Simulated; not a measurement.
Input file:

```yaml
crystal:
  lattice:
    - [0.0, 2.9689276942, 2.9689276942]
    - [2.9689276942, 0.0, 2.9689276942]
    - [2.9689276942, 2.9689276942, 0.0]
  atoms:
    - { symbol: Mg, position: [0.0, 0.0, 0.0] }
    - { symbol: Se, position: [0.25, 0.25, 0.25] }
basis:
  ecutwfc: 420
kpoints:
  mp_grid: { grid: [8, 8, 8] }
hamiltonian:
  xc: pbe
scf:
  occupations: { method: gaussian, width: 0.02 }
output:
  forces: true
  stress: true
  eigenvalues: true
relax:
  adjacent_minimum: "off"
  f_tol: 0.005
  max_steps: 80
  cell: { stress_tol: 0.05 }
```

Run as
```bash
dft run input.yaml --threads 1 --pin off --max-ram 2560MiB --backend cpu --events-out ev --progress --plain --runs-dir out
```

Level of theory: DFT PBE, scalar-relativistic, plane waves, PAW.

Part of what the program printed, abridged:

```
Pseudopotentials: kind: paw
Pseudopotential: Mg, paw, valence charge 10, recommended cutoff 420 eV (normal)
Pseudopotential: Se, paw, valence charge 16, recommended cutoff 420 eV (normal)
Functional definition: PBE
Crystal: 2 atoms, lattice volume = 52.339 Å³
Basis set: ecut = 420 eV, 965 PW (Γ), exchange–correlation on 60×60×60 points (8 copies of the dense FFT grid, shifted against one another)
Bands: 17, of which v1, the nominal top of the filled ones, is band 13 counted from 1 (12 counted from 0)
Symmetry: 24 space group operations
Space group: F-43m (ITA 216), of the structure as read, at distance tolerance 3.7e-5 Å
k-points: 29 of 512 (time reversal used)
Initial density: superposition of atomic densities (neutral atoms: chi_scale 0, normalization atom), corrected by the library's trained network
Initial wavefunctions: pseudopotential atomic-orbital guess
Functional: x = pbe(κ = 0.804, μ = 0.21951497), c = pbe(β = 0.06672455)
SCF iter   1: F=—  HF=-7395.386227 eV  |F-HF|=—  |Δ(HF+E_count)|=         —  Δρ=5.59e-4  dr2=1.54e-4  ethr=1.77e-3  ⟨swp⟩=6.0  Hψ=2473  notcnv=0
SCF iter   2: F=—  HF=-7395.386043 eV  |F-HF|=—  |Δ(HF+E_count)|=   1.84e-4  Δρ=3.26e-4  dr2=7.16e-5  ethr=5.92e-7  ⟨swp⟩=2.9  Hψ=1198  notcnv=0
SCF iter   3: F=—  HF=-7395.385994 eV  |F-HF|=—  |Δ(HF+E_count)|=   4.85e-5  Δρ=1.45e-4  dr2=4.73e-6  ethr=2.75e-7  ⟨swp⟩=2.0  Hψ=841  notcnv=0
SCF iter   4: F=—  HF=-7395.385994 eV  |F-HF|=—  |Δ(HF+E_count)|=   4.69e-7  Δρ=6.02e-5  dr2=8.60e-7  ethr=1.82e-8  ⟨swp⟩=2.0  Hψ=841  notcnv=0
SCF iter   5: F=—  HF=-7395.385995 eV  |F-HF|=—  |Δ(HF+E_count)|=   1.08e-6  Δρ=2.72e-5  dr2=1.80e-7  ethr=3.31e-9  ⟨swp⟩=2.1  Hψ=617  notcnv=0
SCF iter   6: F=-7395.385995 eV  HF=-7395.385995 eV  |F-HF|=4.10e-9  |Δ(HF+E_count)|=   2.14e-7  Δρ=7.38e-6  dr2=1.71e-8  ethr=3.85e-10  ⟨swp⟩=7.0  Hψ=2367  notcnv=0
SCF 1 converged in 6 iterations: F = -7395.385995 eV  dr2 = 1.71e-8
relax step   1: F+E_penalty+E_count = -7395.38599530 eV  Δ(F+E_penalty+E_count) = +0.000e0 eV  max|allowed force component| = 1.168e-16 eV/Å  Δτ_max = 0.0000 Å  P = +1.376 GPa  Ω = 52.339 Å³  (6 SCF iters, dr2 threshold 1.00e-7 eV, accepted)
Crystal: 2 atoms, lattice volume = 53.731 Å³
Basis set: ecut = 420 eV, 1067 PW (Γ), exchange–correlation on 60×60×60 points (8 copies of the dense FFT grid, shifted against one another)
Initial density: handed on by an earlier stage of this run
Initial wavefunctions: those handed on with the density
SCF iter   1: F=—  HF=-7395.392588 eV  |F-HF|=—  |Δ(HF+E_count)|=         —  Δρ=9.05e-4  dr2=7.31e-4  ethr=3.27e-6  ⟨swp⟩=2.0  Hψ=3032  notcnv=0
SCF iter   2: F=—  HF=-7395.392333 eV  |F-HF|=—  |Δ(HF+E_count)|=   2.56e-4  Δρ=3.90e-4  dr2=1.18e-4  ethr=2.81e-6  ⟨swp⟩=2.1  Hψ=825  notcnv=0
SCF iter   3: F=—  HF=-7395.392315 eV  |F-HF|=—  |Δ(HF+E_count)|=   1.82e-5  Δρ=1.11e-4  dr2=5.82e-6  ethr=4.53e-7  ⟨swp⟩=2.0  Hψ=609  notcnv=0
SCF iter   4: F=—  HF=-7395.392315 eV  |F-HF|=—  |Δ(HF+E_count)|=   5.36e-7  Δρ=2.86e-5  dr2=6.56e-7  ethr=2.24e-8  ⟨swp⟩=2.0  Hψ=841  notcnv=0
SCF iter   5: F=-7395.392315 eV  HF=-7395.392315 eV  |F-HF|=5.14e-8  |Δ(HF+E_count)|=   2.10e-7  Δρ=8.94e-6  dr2=4.10e-8  ethr=7.69e-10  ⟨swp⟩=5.1  Hψ=2246  notcnv=0
SCF 2 converged in 5 iterations: F = -7395.392315 eV  dr2 = 4.10e-8
relax step   2: F+E_penalty+E_count = -7395.39231547 eV  Δ(F+E_penalty+E_count) = -6.320e-3 eV  max|allowed force component| = 5.464e-17 eV/Å  Δτ_max = 0.0000 Å  P = +0.118 GPa  Ω = 53.731 Å³  energy of the carried Pulay correction = -4.552e-5 eV  (5 SCF iters, dr2 threshold 2.00e-7 eV, accepted)
Crystal: 2 atoms, lattice volume = 53.865 Å³
SCF iter   1: F=—  HF=-7395.392376 eV  |F-HF|=—  |Δ(HF+E_count)|=         —  Δρ=8.80e-5  dr2=6.71e-6  ethr=2.51e-8  ⟨swp⟩=2.0  Hψ=2940  notcnv=0
SCF iter   2: F=—  HF=-7395.392363 eV  |F-HF|=—  |Δ(HF+E_count)|=   1.30e-5  Δρ=3.85e-5  dr2=1.11e-6  ethr=2.51e-8  ⟨swp⟩=2.0  Hψ=695  notcnv=0
SCF iter   3: F=—  HF=-7395.392363 eV  |F-HF|=—  |Δ(HF+E_count)|=   1.12e-7  Δρ=1.14e-5  dr2=6.25e-8  ethr=4.28e-9  ⟨swp⟩=2.0  Hψ=609  notcnv=0
SCF iter   4: F=-7395.392363 eV  HF=-7395.392363 eV  |F-HF|=2.40e-10  |Δ(HF+E_count)|=   2.21e-8  Δρ=2.75e-6  dr2=6.62e-9  ethr=1.34e-10  ⟨swp⟩=5.9  Hψ=2307  notcnv=0
SCF 3 converged in 4 iterations: F = -7395.392363 eV  dr2 = 6.62e-9
relax step   3: F+E_penalty+E_count = -7395.39236278 eV  Δ(F+E_penalty+E_count) = -4.731e-5 eV  max|allowed force component| = 7.691e-17 eV/Å  Δτ_max = 0.0000 Å  P = +0.005 GPa  Ω = 53.865 Å³  energy of the carried Pulay correction = -4.985e-5 eV  (4 SCF iters, dr2 threshold 3.47e-8 eV, accepted)
Initial wavefunctions: pseudopotential atomic-orbital guess (no wavefunctions were taken with the density)
SCF iter   1: F=—  HF=-7395.387473 eV  |F-HF|=—  |Δ(HF+E_count)|=         —  Δρ=5.18e-4  dr2=5.53e-6  ethr=4.60e-7  ⟨swp⟩=3.0  Hψ=3584  notcnv=0
SCF iter   2: F=—  HF=-7395.391197 eV  |F-HF|=—  |Δ(HF+E_count)|=   3.72e-3  Δρ=2.60e-4  dr2=1.70e-6  ethr=2.13e-8  ⟨swp⟩=2.0  Hψ=674  notcnv=0
SCF iter   3: F=—  HF=-7395.392043 eV  |F-HF|=—  |Δ(HF+E_count)|=   8.46e-4  Δρ=1.43e-4  dr2=4.29e-7  ethr=6.53e-9  ⟨swp⟩=2.0  Hψ=609  notcnv=0
SCF iter   4: F=—  HF=-7395.392403 eV  |F-HF|=—  |Δ(HF+E_count)|=   3.59e-4  Δρ=1.83e-5  dr2=1.19e-8  ethr=1.65e-9  ⟨swp⟩=2.0  Hψ=609  notcnv=0
SCF iter   5: F=—  HF=-7395.392408 eV  |F-HF|=—  |Δ(HF+E_count)|=   5.82e-6  Δρ=1.41e-6  dr2=1.26e-9  ethr=4.57e-11  ⟨swp⟩=2.0  Hψ=841  notcnv=0
SCF iter   6: F=—  HF=-7395.392408 eV  |F-HF|=—  |Δ(HF+E_count)|=  3.82e-11  Δρ=2.86e-7  dr2=4.10e-11  ethr=4.84e-12  ⟨swp⟩=2.0  Hψ=838  notcnv=0
SCF iter   7: F=-7395.392408 eV  HF=-7395.392408 eV  |F-HF|=1.82e-12  |Δ(HF+E_count)|=  7.82e-11  Δρ=5.71e-8  dr2=3.12e-12  ethr=1.00e-12  ⟨swp⟩=6.0  Hψ=2126  notcnv=0
SCF 4 converged in 7 iterations: F = -7395.392408 eV  dr2 = 3.12e-12
SCF converged after 7 iterations
Free energy (F): -7395.392408 eV
Harris-Foulkes:  -7395.392408 eV  (|F-HF|=1.82e-12)
Internal energy: -7395.392408 eV  (E = F + TS)
E sigma→0 (E₀):  -7395.392408 eV
Fermi energy:    5.213437 eV
--- Per-component energies (eV) ---
  E_band       = -778.966037
  E_kinetic    = 195.288786
  E_local      = -4439.426402  (includes V_loc(G=0)·N_el)
  E_nonlocal   = -501.180485
  E_hartree    = 1955.574393
  E_xc         = -133.848735
  E_vxc        = -136.416250  (∫ρ·V_xc dr)
  E_paw        = -2203.367299  (= ΣΔE_a)
  E_vpaw       = 191.620052  (= ΣTr[D̂ρ^β])
  E_aug_tail   = -0.000580  (compensation charges beyond the density's cutoff)
  E_ewald      = -2268.432086
  E_smearing   =  0.000000  (= −TS)
--- Forces (eV/Å), atoms counted from 1 ---
  atom   1  Mg     0.00000000     0.00000000     0.00000000
  atom   2  Se     0.00000000     0.00000000     0.00000000
--- Stress (GPa, compression-positive) ---
        0.004914       0.000000       0.000000
        0.000000       0.004914       0.000000
        0.000000       0.000000       0.004914
  P = ⅓ Tr σ = 0.0049 GPa (0.049 kbar)
--- Band table (eV; the first three rows and the last of 29) ---
  k-point 0: bands = ["-70.4896", "-41.5706", "-41.5706", "-41.5706", "-41.5665", "-41.5665", "-37.2434", "-37.2434", "-37.2434", "-7.5882", "3.9415", "3.9415", "3.9415", "6.4852", "11.0115", "11.0115", "11.0115"]
  k-point 1: bands = ["-70.4896", "-41.5705", "-41.5705", "-41.5705", "-41.5665", "-41.5665", "-37.2437", "-37.2435", "-37.2435", "-7.5189", "3.1872", "3.8833", "3.8833", "7.2152", "10.8357", "11.1817", "11.1817"]
  k-point 2: bands = ["-70.4895", "-41.5705", "-41.5705", "-41.5704", "-41.5665", "-41.5665", "-37.2442", "-37.2436", "-37.2436", "-7.3415", "2.0221", "3.7525", "3.7525", "8.0227", "11.0140", "11.2723", "11.2723"]
  k-point 28: bands = ["-70.4895", "-41.5704", "-41.5703", "-41.5702", "-41.5665", "-41.5665", "-37.2448", "-37.2442", "-37.2440", "-6.8837", "1.5222", "2.1369", "2.6003", "9.1361", "10.9332", "11.3986", "11.6191"]
--- Relaxed structure (3 steps of the walk, 3 accepted, 1 SCFs on fresh bases) ---
  F+E_penalty+E_count = -7395.39240844 eV   max|allowed force component| = 6.939e-17 eV/Å   (the final SCF, on the basis selected at the relaxed cell)
  cell:  # Å, volume = 53.8650 Å³
    - [0.0, 2.99749862, 2.99749862]
    - [2.99749862, 0.0, 2.99749862]
    - [2.99749862, 2.99749862, 0.0]
  atoms:
    - { symbol: Mg, position: [0.0, 0.0, 0.0] }
    - { symbol: Se, position: [0.25, 0.25, 0.25] }
```

The relaxation met its thresholds.

The run took 10 s on 1 thread of Intel(R) Xeon(R) Platinum 8488C (Sapphire Rapids), on a shared host, peak memory 0.4 GiB.